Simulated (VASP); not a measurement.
Runs of VASP 6.6.1 on Mg3Sb2. Symmetry: P-3m1, No. 164, trigonal system. The conventional cell has a = 4.582 Å, b = 4.582 Å, c = 7.244 Å, α = 90.00°, β = 90.00°, γ = 120.00°. Around Sb (site symmetry 3m) lie 7 Mg at 2.82 to 3.15 Å. Around Mg (site symmetry -3m) lie 6 Sb at 3.15 Å. Mg (site symmetry 3m) is surrounded by 4 Sb at 2.82 to 2.86 Å. 

| task | level | spin | cell | k mesh | cutoff (eV) | gap on the mesh (eV) | pressure (GPa) | relaxed volume (Å³/atom) | largest force (eV/Å) |
| --- | --- | --- | --- | --- | --- | --- | --- | --- | --- |
| band structure | SCAN | off | as given | 7 × 7 × 4 | 520 | 0.64 | -0.2 | - | 0.38 |
| relaxation of cell and atoms | PBE+D3 | off | relaxed | 7 × 7 × 4 | 600 | 0.23 | 0.0 | 25.81 | 0.01 |
| band structure | RPBE | off | as given | 7 × 7 × 4 | 520 | 0.41 | - | - | - |
| band structure | LAK | off | as given | 7 × 7 × 4 | 520 | 0.67 | 1.3 | - | 0.43 |
| relaxation of cell and atoms | vdW-DF2 | off | relaxed | 7 × 7 × 4 | 600 | 0.21 | 0.0 | 28.39 | 0.01 |
| relaxation of cell and atoms | PBEsol+rVV10 | off | relaxed | 7 × 7 × 4 | 600 | (c) | 0.0 | 25.71 | 0.01 |
| relaxation of cell and atoms | RPBE+D3 | off | relaxed | 7 × 7 × 4 | 600 | 0.19 | 0.0 | 26.36 | - |
| relaxation of cell and atoms | BLYP+D3(BJ) | off | relaxed | 7 × 7 × 4 | 600 | 0.38 | 0.0 | 24.67 | 0.01 |
| relaxation of cell and atoms | PW91 | off | relaxed | 7 × 7 × 4 | 600 | (a) | 0.0 | 26.62 | - |
| relaxation of cell and atoms | RPBE | off | relaxed | 7 × 7 × 4 | 600 | 0.23 | 0.0 | (b) | - |
| relaxation of cell and atoms | revPBE+D3(BJ) | off | relaxed | 7 × 7 × 4 | 600 | 0.26 | 0.0 | 24.68 | 0.01 |

Alike in all rows: potentials or basis VASP PAW PBE potentials, release 64 (Sb, Mg); smearing fermi-dirac 0.05 eV.

**Question.** Estimate the missing entries.

**Answer.** (a) 0.22; (b) 27.34; (c) 0.18.

Caveats: spin-orbit coupling is left out, which moves the levels of the heavy elements; the PAW data sets were made with another functional, which shifts forces and pressure a little (some runs); an odd mesh through Γ misses points on the zone boundary, where band edges often lie (some runs); the mesh misses the band edges, which the band path finds closer together (some runs).

A k mesh can miss the band edges, and the runs leave out spin-orbit coupling on Sb.

Not every run made on this cell is shown here.

Cost: 11 timed runs behind this (inputs of 5 atoms) needed 2.4 to 18 min of wall time each (median 5.7 min), on one MPI rank of various AMD EPYC and Intel Xeon processors. For example: RPBE band structure, 2.4 min; RPBE cell relaxation, 2.7 min; revPBE+D3(BJ) cell relaxation, 4.2 min; BLYP+D3(BJ) cell relaxation, 5.7 min; LAK band structure, 8.6 min; SCAN band structure, 18 min. Launch command: `mpirun -np 1 vasp_std > vasp.out`. Each time covers all that its run computed. The hosts were shared, so the times are rough.
